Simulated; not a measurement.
Trial structures of Ga2AsP: starts and ends

Theory: DFT PBE, scalar-relativistic, plane waves, PAW. Settings: cutoff 420 eV, Γ-centred meshes spaced at most about 0.3 Å⁻¹, and about 0.25 Å⁻¹ or finer for metals (2π included), Gaussian smearing. No spin polarisation in the final relaxations.

Each guess was relaxed in cell and atoms at zero pressure, within the symmetry of its start. Temperature and zero-point effects are left out. Coordination counts As or P atoms around Ga (for each partner element, those within 1.25 times its shortest distance or 1.15 times the sum of covalent radii, where it is the nearest in units of that sum or under 1.3; a plus sign parts groups by distance over the sum of covalent radii; the shortest distance is added where it exceeds 1.18 times the sum of covalent radii; a slash parts the counts of unlike sites).

| guess | made from | start group | V start (Å³/atom) | end group | V end (Å³/atom) | coordination at the end | gap on mesh (eV) | E over the lowest end (meV/atom) |
| --- | --- | --- | --- | --- | --- | --- | --- | --- |
| 1 | random cell | P6/mmm | 21.9 | P6/mmm | 25.6 | Ga 3 from 2.9 Å | 0 | 951 |
| 2 | random cell | P-6m2 | 22.3 | P-6m2 | 18.1 | Ga 4 | 0 | 645 |
| 3 | random cell | P3m1 | 23.2 | ? | ? | ? | ? | ? |
| 4 | a Materials Project cell | R3m | 21.5 | R3m | 22.2 | Ga 4 | 0.73 | 0 |
| 5 | random cell | Amm2 | 21.5 | Amm2 | 20.7 | Ga 4+1 | 0 | 549 |

Guess 3 as it starts:

Space group P3m1 (No. 156). a = 4.195 Å, b = 4.195 Å, c = 6.085 Å, α = 90.00°, β = 90.00°, γ = 120.00°
```
atom  site  symmetry       x       y       z
  Ga    1c       3m.  0.6667  0.3333  0.3146
  Ga    1c       3m.  0.6667  0.3333  0.0294
   P    1a       3m.  0.0000  0.0000  0.8889
  As    1c       3m.  0.6667  0.3333  0.6961
```

Q: Predict the end of this guess and its energy over the lowest end.

A: It ends in space group P3m1 (No. 156), with a = 3.343 Å, c = 8.958 Å, 21.7 Å³/atom and no gap. It lies 0.60 eV/atom over the lowest end, above guess 5 and below guess 2. Counting As or P atoms around Ga, this end has Ga 1/3 from 2.8 Å and the lowest (guess 4) has Ga 4.

```cif
data_structure
_symmetry_space_group_name_H-M 'P3m1'
_symmetry_Int_Tables_number 156
_cell_length_a 3.3432
_cell_length_b 3.3432
_cell_length_c 8.9579
_cell_angle_alpha 90.000
_cell_angle_beta 90.000
_cell_angle_gamma 120.000
_cell_volume 86.71
loop_
_atom_site_label
_atom_site_type_symbol
_atom_site_symmetry_multiplicity
_atom_site_Wyckoff_symbol
_atom_site_fract_x
_atom_site_fract_y
_atom_site_fract_z
_atom_site_occupancy
Ga1 Ga 1 c 0.66667 0.33333 0.36272 1
Ga2 Ga 1 c 0.66667 0.33333 0.06179 1
P1 P 1 a 0.00000 0.00000 0.83233 1
As1 As 1 c 0.66667 0.33333 0.67215 1
```

Formation energies are uncorrected and refer to the elements' standard structures at the same level. The references include black phosphorus.

Q: Is the lowest end bound against the elements?

A: Yes: its formation energy is −0.382 eV/atom. A negative formation energy is needed for stability but isn't enough: competing phases decide.

Kohn–Sham gaps at this level usually fall short of measured ones. The reference forms of As and P are held partly by dispersion forces, which this level lacks. Cells relaxed within their symmetry can be saddle points. Some types were kept out of the candidates beforehand, so the set may lack a known form.

Run times: 5 of the runs behind this (PBE cell relaxation; inputs of 4 atoms) took 2.1 to 8.6 min of wall time each (median 3.7 min), on one thread of Intel Xeon Platinum 8259CL (Skylake/Cascade Lake). Launch command: `dft run input.yaml --threads 1 --pin off --max-ram 2560MiB --backend cpu --events-out ev --progress --plain --runs-dir out`. The hosts were shared with other jobs. The program was a development build.
